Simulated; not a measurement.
# ZrH2 (Fm-3m): reference runs

How does ZrH2 come out in PBEsol? The cell is run as given and disturbed.

All numbers are computed with an electronic-structure code; they aren't measurements. Logs are shortened: lines on timing, memory, paths and dates and some standing lists are left out, and cuts for length are marked.

### 1 Starting point

It takes space group Fm-3m (No. 225, cubic). The conventional cell has a = 4.818 Å, b = 4.818 Å, c = 4.818 Å, α = 90.00°, β = 90.00°, γ = 90.00°. Zr (site symmetry m-3m) has 8 H at 2.09 Å as nearest neighbours. H (site symmetry -43m) is surrounded by 4 Zr at 2.09 Å.

The cell is a database's computed one.

### 2 Single point, PBEsol

File input.yaml:

```yaml
crystal:
  lattice:
    - [0.0, 2.409225, 2.409225]
    - [2.409225, 0.0, 2.409225]
    - [2.409225, 2.409225, 0.0]
  atoms:
    - { symbol: Zr, position: [0.0, 0.0, 0.0] }
    - { symbol: H, position: [0.25, 0.25, 0.25] }
    - { symbol: H, position: [0.75, 0.75, 0.75] }
hamiltonian:
  xc: pbesol
  pseudopotentials: { kind: paw }
kpoints:
  mp_grid: { grid: [10, 10, 10] }
scf:
  occupations: { method: fermi_dirac, width: 0.05 }
output:
  forces: true
  stress: true
  eigenvalues: true
```

Potentials or basis: built-in PAW.

Command:

```console
> dft run input.yaml --threads 2 --pin off --max-ram 5632MiB --backend cpu --events-out ev --progress --plain --runs-dir out
```

Standard output:

```text
Warning: RAYON_NUM_THREADS=2 ignored (pool sized by the plan → 2); use --threads N
Engine: dft, aarch64-unknown-linux-gnu
Pseudopotentials: kind: paw
Pseudopotential: Zr, paw, valence charge 12, recommended cutoff 420 eV (normal), Zr.paw
Pseudopotential: H, paw, valence charge 1, recommended cutoff 420 eV (normal), H.paw
Functional definition: PBEsol
  exchange = pbesol_x
  correlation = pbesol_c
Crystal: 3 atoms, lattice volume = 27.968 Å³
Basis set: ecut = 420 eV, 537 PW (Γ), exchange–correlation on 48×48×48 points (8 copies of the dense FFT grid, shifted against one another)
Bands: 11, of which v1, the nominal top of the filled ones, is band 7 counted from 1 (6 counted from 0)
Symmetry: 48 space group operations
Space group: Fm-3m (ITA 225), of the structure as read, at distance tolerance 3.0e-5 Å
k-points: 47 of 1000
Non-local potential: Zr, projectors of the file, l = 0: 3, l = 1: 2, l = 2: 2, l = 3: 2
Non-local potential: H, projectors of the file, l = 0: 2, l = 1: 1
PAW form: soft (Blöchl's): semilocal exchange-correlation on the pseudo side does not see the compensation charge
PAW frozen core: Zr, regenerated for the run's functional, and the local potential with it (the file was generated under x = pbe(κ = 0.804, μ = 0.2195149727645171), c = pbe(β = 0.06672455060314922))
PAW one-centre angular grid: Zr, 590 points (default); XC on 64 Gauss nodes
PAW one-centre angular grid: H, 110 points (default); XC on 64 Gauss nodes
Initial density: superposition of atomic densities (neutral atoms: chi_scale 0, normalization atom), corrected by the library's trained network
Initial wavefunctions: pseudopotential atomic-orbital guess
Functional: x = pbesol(κ = 0.804, μ = 0.12345679012345678), c = pbesol(β = 0.046)
SCF iter   1: F=—  HF=-4161.841219 eV  |F-HF|=—  |Δ(HF+E_count)|=         —  Δρ=7.69e-3  dr2=1.28e-2  ethr=1.77e-3  ⟨swp⟩=5.0  Hψ=2715  notcnv=0
preconditioner: auto → none  [metal: Δε(μ)=0.049 eV  Ē_g=7.649 eV  σ=0.050 eV  W_gap=0.23  n_scr=8 (ndim 8)  ℏωp=17.2 eV  f_vac=0.000  D(μ)=1.76/eV (n_scr^D=14)  sad-step TF]
SCF iter   2: F=—  HF=-4161.837873 eV  |F-HF|=—  |Δ(HF+E_count)|=   3.35e-3  Δρ=4.18e-3  dr2=4.24e-3  ethr=9.15e-5  ⟨swp⟩=1.0  Hψ=893  notcnv=0
SCF iter   3: F=—  HF=-4161.836398 eV  |F-HF|=—  |Δ(HF+E_count)|=   1.48e-3  Δρ=3.22e-4  dr2=1.35e-5  ethr=3.03e-5  ⟨swp⟩=2.0  Hψ=598  notcnv=0
SCF iter   4: F=—  HF=-4161.836401 eV  |F-HF|=—  |Δ(HF+E_count)|=   2.98e-6  Δρ=6.10e-5  dr2=7.06e-7  ethr=9.64e-8  ⟨swp⟩=2.1  Hψ=670  notcnv=0
iter 5 did not close the SCF: its close was put off for the readings that it lacked (scf_convergence_deferred on its scf_iter line)
SCF iter   5: F=-4161.836401 eV  HF=-4161.836401 eV  |F-HF|=5.99e-8  |Δ(HF+E_count)|=   1.02e-7  Δρ=1.70e-5  dr2=7.41e-8  ethr=5.04e-9  ⟨swp⟩=2.3  Hψ=810  notcnv=0
SCF iter   6: F=-4161.836401 eV  HF=-4161.836401 eV  |F-HF|=9.98e-10  |Δ(HF+E_count)|=   3.04e-8  Δρ=4.06e-6  dr2=2.13e-9  ethr=5.29e-10  ⟨swp⟩=2.2  Hψ=1795  notcnv=0
SCF 1 converged in 6 iterations: F = -4161.836401 eV  dr2 = 2.13e-9
SCF converged after 6 iterations
Free energy (F): -4161.836401 eV
Harris-Foulkes:  -4161.836401 eV  (|F-HF|=9.98e-10)
Internal energy: -4161.822563 eV  (E = F + TS)
E sigma→0 (E₀):  -4161.829482 eV
Entropy (-TS):   -0.013838 eV (-4.613 meV/atom)
Fermi energy:    12.575756 eV
--- Per-component energies (eV) ---
  E_band       = -111.838487
  E_kinetic    = 361.652487
  E_local      = -672.282545  (includes V_loc(G=0)·N_el)
  E_nonlocal   = 83.456549
  E_hartree    = 206.511273
  E_xc         = -179.487537
  E_vxc        = -215.207929  (∫ρ·V_xc dr)
  E_paw        = -2900.846920  (= ΣΔE_a)
  E_vpaw       = -82.476062  (= ΣTr[D̂ρ^β])
  E_aug_tail   = -0.002605  (compensation charges beyond the density's cutoff)
  E_ewald      = -1060.988984
  E_core_change = 0.165720  (= ΣΔE_core)
  E_smearing   = -0.013838  (= −TS)
  E_closure    = 0.000000  (closes the sum)
  Σ components = -4161.836401   (vs F -4161.836401, Δ=0.00e0)
--- Forces (eV/Å), atoms counted from 1 ---
  atom   1  Zr    -0.00000000    -0.00000000    -0.00000000
  atom   2  H      0.00000000    -0.00000000    -0.00000000
  atom   3  H      0.00000000    -0.00000000    -0.00000000
  max |Σ_I F_I| component: 1.16e-18 eV/Å
--- Stress (GPa, compression-positive) ---
       -4.623052       0.000000       0.000000
        0.000000      -4.623052      -0.000000
        0.000000       0.000000      -4.623052
  P = ⅓ Tr σ = -4.6231 GPa (-46.231 kbar)
--- Band table (eV; the first three rows and the last of 47) ---
  k-point 0: bands = ["-36.5895", "-14.3722", "-14.3722", "-14.3722", "2.9855", "11.3245", "12.2450", "12.2450", "12.2450", "14.8231", "14.8231"]
  k-point 1: bands = ["-36.5823", "-14.4383", "-14.3800", "-14.3800", "3.2311", "9.9990", "12.3709", "12.3709", "13.8709", "14.7063", "14.7063"]
  k-point 2: bands = ["-36.5634", "-14.6076", "-14.4005", "-14.4005", "3.8832", "8.7242", "12.6058", "12.6058", "14.6066", "14.6066", "15.9100"]
  k-point 46: bands = ["-36.4884", "-14.8699", "-14.7386", "-14.5942", "6.6926", "7.2913", "10.1782", "13.8960", "16.4166", "17.3753", "18.2157"]
```

Wall time 0.66 s (2 threads of Arm Neoverse V2, shared host); peak memory 0.28 GiB.

What came out:

- Free energy: -4161.8364 eV
- Pressure: -4.6 GPa
- Band gap on the k mesh: none (metal or under the smearing width)

Levels at points of the mesh, in eV from the Fermi level:
| k point | band 4 | band 5 | band 6 | band 7 | band 8 | band 9 | band 10 | band 11 |
| --- | --- | --- | --- | --- | --- | --- | --- | --- |
| (0.00, 0.00, 0.00) | -26.95 | -9.59 | -1.25 | -0.33 | -0.33 | -0.33 | 2.25 | 2.25 |
| (0.00, 0.00, -0.50) | -27.03 | -7.38 | -4.43 | -0.21 | -0.21 | 3.60 | 3.60 | 4.65 |
| (0.00, -0.50, -0.50) | -27.16 | -6.49 | -4.53 | -3.35 | 3.78 | 3.83 | 3.83 | 6.62 |

Caveat: the PAW data sets come from PBE, with cores solved anew for the run's functional, which leaves a small shift of forces and pressure.

### 3 Single point, PBEsol (atoms moved at random, drawn with an rms of 0.05 Å)

Changes to input.yaml since step 2:

```diff
@@ -6,5 +6,5 @@
   atoms:
-    - { symbol: Zr, position: [0.0, 0.0, 0.0] }
-    - { symbol: H, position: [0.25, 0.25, 0.25] }
-    - { symbol: H, position: [0.75, 0.75, 0.75] }
+    - { symbol: Zr, position: [0.009077, -0.010942, -0.006194] }
+    - { symbol: H, position: [0.249505, 0.255063, 0.250318] }
+    - { symbol: H, position: [0.757747, 0.749565, 0.73269] }
 hamiltonian:
```

Potentials or basis: built-in PAW.

Command:

```console
> dft run input.yaml --threads 2 --pin off --max-ram 5632MiB --backend cpu --events-out ev --progress --plain --runs-dir out
```

Run time: 5.2 s. Hardware: 2 threads of Arm Neoverse V2, shared host; peak memory 0.47 GiB.

Results (log left out):

```
Free energy            : -4161.8261 eV
Pressure               : -4.5 GPa
Largest force          : 0.297 eV/Å
Band gap on the k mesh : none (metal or under the smearing width)
```

Forces in eV/Å, atoms in the order of the input:
```
Zr   0.198 -0.159  0.154
H   -0.248  0.027 -0.062
H    0.049  0.132 -0.093
```

Stress tensor (GPa, compression positive):
```
-4.51  0.10 -0.38
 0.10 -4.51 -1.22
-0.38 -1.22 -4.51
```

Levels at points of the mesh, in eV from the Fermi level:
| k point | band 4 | band 5 | band 6 | band 7 | band 8 | band 9 | band 10 | band 11 |
| --- | --- | --- | --- | --- | --- | --- | --- | --- |
| (0.00, 0.00, 0.00) | -26.95 | -9.59 | -1.32 | -0.34 | -0.32 | -0.25 | 2.25 | 2.25 |
| (0.00, 0.00, -0.50) | -27.03 | -7.30 | -4.52 | -0.20 | -0.18 | 3.59 | 3.61 | 4.81 |
| (0.00, -0.50, 0.00) | -27.03 | -7.36 | -4.45 | -0.21 | -0.19 | 3.59 | 3.61 | 4.69 |
| (0.00, -0.50, -0.50) | -27.16 | -6.50 | -4.53 | -3.34 | 3.78 | 3.81 | 3.86 | 6.60 |
| (-0.50, 0.00, 0.00) | -27.03 | -7.41 | -4.39 | -0.23 | -0.20 | 3.59 | 3.61 | 4.59 |
| (-0.50, 0.00, -0.50) | -27.16 | -6.49 | -4.53 | -3.35 | 3.78 | 3.83 | 3.84 | 6.59 |
| (-0.50, -0.50, 0.00) | -27.16 | -6.49 | -4.53 | -3.35 | 3.78 | 3.83 | 3.84 | 6.59 |
| (-0.50, -0.50, -0.50) | -27.03 | -7.44 | -4.36 | -0.23 | -0.21 | 3.59 | 3.60 | 4.53 |

Caveat: the PAW data sets come from PBE, with cores solved anew for the run's functional, which leaves a small shift of forces and pressure.
